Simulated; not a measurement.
# InSe (C2/m): a series of runs, part 3 of 3

The steps go on from the part before.

## 5. Relaxation of cell and atoms, PBEsol, target pressure 10 GPa, at which the enthalpy is minimised

Contents of input.yaml:

```yaml
crystal:
  lattice:
    - [5.8263928781, -2.054648955, 0.0]
    - [5.8263928781, 2.054648955, 0.0]
    - [-1.723233014, 0.0, 4.7713478577]
  atoms:
    - { symbol: In, position: [0.88820325, 0.88820325, 0.04684136] }
    - { symbol: In, position: [0.11179675, 0.11179675, 0.95315864] }
    - { symbol: Se, position: [0.66092759, 0.66092759, 0.66895562] }
    - { symbol: Se, position: [0.33907241, 0.33907241, 0.33104438] }
hamiltonian:
  xc: pbesol
  pseudopotentials: { kind: paw }
kpoints:
  mp_grid: { grid: [7, 7, 6] }
scf:
  occupations: { method: fermi_dirac, width: 0.05 }
output:
  forces: true
  stress: true
  eigenvalues: true
relax:
  f_tol: 0.01
  max_steps: 40
  cell: { stress_tol: 0.05, p_target: 10.0 }
```

Run with:

```
$ dft run input.yaml --threads 2 --pin off --max-ram 5632MiB --backend cpu --events-out ev --progress --plain --runs-dir out
```

Wall time 2.7 min (2 threads of Arm Neoverse V2, shared host); peak memory 0.6 GiB.

It converged, with:

```
Free energy                                            : -21900.7505 eV
Relaxed volume                                         : 21.44 Å³/atom
Relaxed cell                                           : a = 6.158 Å, b = 6.158 Å, c = 3.952 Å, α = 108.65°, β = 108.65°, γ = 37.44°
Space group after relaxing (to 0.05 Å)                 : I4/mmm (No. 139)
Energy change on relaxing (the enthalpy is what falls) : +77.9 meV/atom
Ionic steps                                            : 15
Pressure after relaxing                                : 10.0 GPa
Band gap on the k mesh                                 : none (metal or under the smearing width)
```

The path:
```tsv
step	energy change (eV)	largest force (eV/Å)	volume (Å³)
1	0.0000	0.0657	114.24
2	0.1528	0.6717	98.67
3	0.3075	0.3337	91.05
4	0.4007	0.1866	87.24
5	0.4619	0.1505	85.24
6	0.3313	0.1502	86.54
7	0.3647	0.1321	85.68
8	0.3555	0.2065	85.47
9	0.3740	0.0635	84.99
10	0.3047	0.3303	86.05
11	0.2715	0.0796	86.47
12	0.3101	0.0267	85.72
13	0.3099	0.0118	85.72
14	0.3087	0.0012	85.74
15	0.3118	0.0010	85.74
```

Final structure:
```cif
data_structure
_symmetry_space_group_name_H-M 'P 1'
_symmetry_Int_Tables_number 1
_cell_length_a 6.1576
_cell_length_b 6.1576
_cell_length_c 3.9516
_cell_angle_alpha 108.649
_cell_angle_beta 108.649
_cell_angle_gamma 37.441
_cell_volume 85.74
loop_
_atom_site_label
_atom_site_type_symbol
_atom_site_fract_x
_atom_site_fract_y
_atom_site_fract_z
_atom_site_occupancy
In1 In 0.87632 0.87632 0.87687 1
In2 In 0.12368 0.12368 0.12313 1
Se1 Se 0.63851 0.63851 0.63805 1
Se2 Se 0.36149 0.36149 0.36195 1
```

Levels at points of the mesh, in eV from the Fermi level:
| k point | band 26 | band 27 | band 28 | band 29 | band 30 | band 31 | band 32 | band 33 |
| --- | --- | --- | --- | --- | --- | --- | --- | --- |
| (0.00, 0.00, 0.00) | -3.27 | -3.27 | -2.71 | -2.71 | 2.12 | 3.97 | 4.61 | 5.54 |
| (0.00, 0.00, -0.50) | -2.36 | -2.00 | -1.51 | 0.15 | 1.04 | 2.57 | 2.99 | 3.53 |

Caveat: the volume moved by over 15 %; the plane-wave basis is chosen anew once the cell has moved, so the energies of steps on either side of that aren't comparable; the PAW data sets come from PBE, with cores solved anew for the run's functional, which leaves a small shift of forces and pressure.

## 6. Relaxation of cell and atoms, PBEsol, target pressure 20 GPa, at which the enthalpy is minimised

Changes to input.yaml since step 5:

```diff
@@ -21,2 +21,6 @@
   eigenvalues: true
+  write_density: true
+  write_potential: true
+  elf: true
+  volumetric_format: npy
 relax:
@@ -24,2 +28,2 @@
   max_steps: 40
-  cell: { stress_tol: 0.05, p_target: 10.0 }
+  cell: { stress_tol: 0.05, p_target: 20.0 }
```

Potentials or basis: built-in PAW.

Run with:

```
$ dft run input.yaml --threads 2 --pin off --max-ram 5632MiB --backend cpu --events-out ev --progress --plain --runs-dir out
```

It took 3.2 min on 2 threads of Arm Neoverse V2, shared host; peak memory 0.6 GiB.

It converged, with:

| Item | Value |
| --- | --- |
| Free energy | -21900.1469 eV |
| Relaxed volume | 19.78 Å³/atom |
| Relaxed cell | a = 6.003 Å, b = 6.003 Å, c = 3.839 Å, α = 108.55°, β = 108.55°, γ = 37.39° |
| Space group after relaxing (to 0.05 Å) | I4/mmm (No. 139) |
| Energy change on relaxing (the enthalpy is what falls) | +228.8 meV/atom |
| Ionic steps | 15 |
| Pressure after relaxing | 20.0 GPa |
| Largest force after relaxing | 0.004 eV/Å |
| Band gap on the k mesh | none (metal or under the smearing width) |

Forces in eV/Å, atoms in the order of the input:
```
In   0.000  0.000 -0.003
In   0.000  0.000  0.003
Se   0.000  0.000 -0.004
Se   0.000  0.000  0.004
```

The path:
| step | energy change (eV) | largest force (eV/Å) | volume (Å³) |
| --- | --- | --- | --- |
| 1 | 0.0000 | 0.0657 | 114.24 |
| 2 | 0.2094 | 0.9841 | 98.48 |
| 3 | 0.6197 | 0.9277 | 87.94 |
| 4 | 0.9539 | 0.4623 | 81.77 |
| 5 | 1.1855 | 0.2074 | 78.53 |
| 6 | 1.1926 | 0.1607 | 78.05 |
| 7 | 0.9640 | 0.1652 | 79.28 |
| 8 | 1.0694 | 0.1947 | 78.31 |
| 9 | 1.0314 | 0.1700 | 78.55 |
| 10 | 0.9824 | 0.2149 | 78.79 |
| 11 | 0.9683 | 0.1634 | 78.84 |
| 12 | 0.9257 | 0.0775 | 79.03 |
| 13 | 0.9298 | 0.0277 | 78.98 |
| 14 | 0.9111 | 0.0038 | 79.13 |
| 15 | 0.9154 | 0.0038 | 79.13 |

Final structure:
```
In Se
1.0
     5.67972   -1.92434    0.26929
     5.67972    1.92434    0.26929
    -1.45933    0.00000    3.55074
In Se
2 2
Direct
  0.87624 0.87624 0.87695
  0.12376 0.12376 0.12305
  0.63629 0.63629 0.63572
  0.36371 0.36371 0.36428
```

Levels at points of the mesh, in eV from the Fermi level:
```tsv
k point	band 25	band 26	band 27	band 28	band 29	band 30	band 31	band 32	band 33	band 34
(0.00, 0.00, 0.00)	-3.98	-3.64	-3.61	-3.15	-3.12	2.32	3.72	4.32	5.79	5.90
(0.00, 0.00, -0.50)	-3.49	-2.61	-2.23	-1.65	0.24	0.85	2.44	2.99	3.91	3.95
```

Caveat: the volume moved by over 15 %; the plane-wave basis is chosen anew once the cell has moved, so the energies of steps on either side of that aren't comparable; the PAW data sets come from PBE, with cores solved anew for the run's functional, which leaves a small shift of forces and pressure.

## 7. Relaxation of cell and atoms, PBEsol, target pressure 30 GPa, at which the enthalpy is minimised

Changes to input.yaml since step 6:

```diff
@@ -21,6 +21,2 @@
   eigenvalues: true
-  write_density: true
-  write_potential: true
-  elf: true
-  volumetric_format: npy
 relax:
@@ -28,2 +24,2 @@
   max_steps: 40
-  cell: { stress_tol: 0.05, p_target: 20.0 }
+  cell: { stress_tol: 0.05, p_target: 30.0 }
```

Run with:

```
$ dft run input.yaml --threads 2 --pin off --max-ram 5632MiB --backend cpu --events-out ev --progress --plain --runs-dir out
```

Run time: 2.7 min. Hardware: 2 threads of Arm Neoverse V2, shared host; peak memory 0.6 GiB.

The run converged. Its results:

```
Free energy                                            : -21899.2680 eV
Relaxed volume                                         : 18.41 Å³/atom
Relaxed cell                                           : a = 5.945 Å, b = 5.945 Å, c = 3.584 Å, α = 111.67°, β = 111.67°, γ = 39.19°
Space group after relaxing (to 0.05 Å)                 : C2/m (No. 12)
Energy change on relaxing (the enthalpy is what falls) : +448.6 meV/atom
Ionic steps                                            : 16
Pressure after relaxing                                : 30.0 GPa
Largest force after relaxing                           : 0.003 eV/Å
Band gap on the k mesh                                 : none (metal or under the smearing width)
```

Forces on the atoms (eV/Å):
```
In   0.000  0.000  0.002
In   0.000  0.000 -0.002
Se   0.000  0.000  0.003
Se   0.000  0.000 -0.003
```

Step by step:
| step | energy change (eV) | largest force (eV/Å) | volume (Å³) |
| --- | --- | --- | --- |
| 1 | 0.0000 | 0.0657 | 114.24 |
| 2 | 0.2377 | 1.1252 | 98.43 |
| 3 | 0.8507 | 1.4319 | 86.63 |
| 4 | 1.4307 | 1.0183 | 79.01 |
| 5 | 1.8673 | 0.3758 | 74.61 |
| 6 | 2.0882 | 0.1515 | 72.88 |
| 7 | 1.8833 | 0.1760 | 73.51 |
| 8 | 1.8065 | 0.1577 | 73.69 |
| 9 | 1.9056 | 0.1285 | 73.09 |
| 10 | 1.8535 | 0.0374 | 73.32 |
| 11 | 1.8310 | 0.0748 | 73.42 |
| 12 | 1.7922 | 0.0525 | 73.63 |
| 13 | 1.7967 | 0.0180 | 73.60 |
| 14 | 1.7857 | 0.0137 | 73.66 |
| 15 | 1.7896 | 0.0032 | 73.64 |
| 16 | 1.7942 | 0.0030 | 73.64 |

Final structure:
```
CELL_PARAMETERS angstrom
5.59787 -1.99385 0.17877
5.59787 1.99385 0.17877
-1.50925 0.00000 3.25061
ATOMIC_POSITIONS crystal
In 0.88079 0.88079 0.97941
In 0.11921 0.11921 0.02059
Se 0.63715 0.63715 0.57618
Se 0.36285 0.36285 0.42382
```

Levels at points of the mesh, in eV from the Fermi level:
```
            k point  band 25  band 26  band 27  band 28  band 29  band 30  band 31  band 32  band 33  band 34
 (0.00, 0.00, 0.00)    -4.22    -4.15    -4.12    -3.33    -2.54     2.23     3.47     4.20     6.04     6.23
(0.00, 0.00, -0.50)    -2.94    -2.84    -2.34    -1.80    -0.89    -0.41     2.11     3.16     3.53     3.70
```

Caveat: the volume moved by over 15 %; the plane-wave basis is chosen anew once the cell has moved, so the energies of steps on either side of that aren't comparable; the PAW data sets come from PBE, with cores solved anew for the run's functional, which leaves a small shift of forces and pressure.

## 8. The runs side by side

| cell | target pressure (GPa) | gap on the mesh (eV) | pressure (GPa) | largest force (eV/Å) |
| --- | --- | --- | --- | --- |
| relaxed | 0 | 0.78 | 0.0 | 0.01 |
| relaxed to 2 GPa | 2 | 0.25 | 2.0 | 0.01 |
| relaxed to 5 GPa | 5 | none | 5.0 | - |
| relaxed to 10 GPa | 10 | none | 10.0 | - |
| relaxed to 20 GPa | 20 | none | 20.0 | - |
| relaxed to 30 GPa | 30 | none | 30.0 | - |

Alike in all rows: task relaxation of cell and atoms; level PBEsol; potentials or basis built-in PAW; no spin polarisation; k mesh 7 × 7 × 6; cutoff (eV) 420; smearing fermi-dirac 0.05 eV.

Caveats: the plane-wave basis is chosen anew once the cell has moved, so the energies of steps on either side of that aren't comparable; the PAW data sets come from PBE, with cores solved anew for the run's functional, which leaves a small shift of forces and pressure; the volume moved by over 15 % (some runs); odd divisions of the mesh miss points on the zone boundary, where band edges often lie, so the gap on the mesh can be too wide (some runs); spin-orbit coupling is left out, which moves the levels of the heavy elements (some runs).

Absolute energies hang on the potentials; compare differences alone.
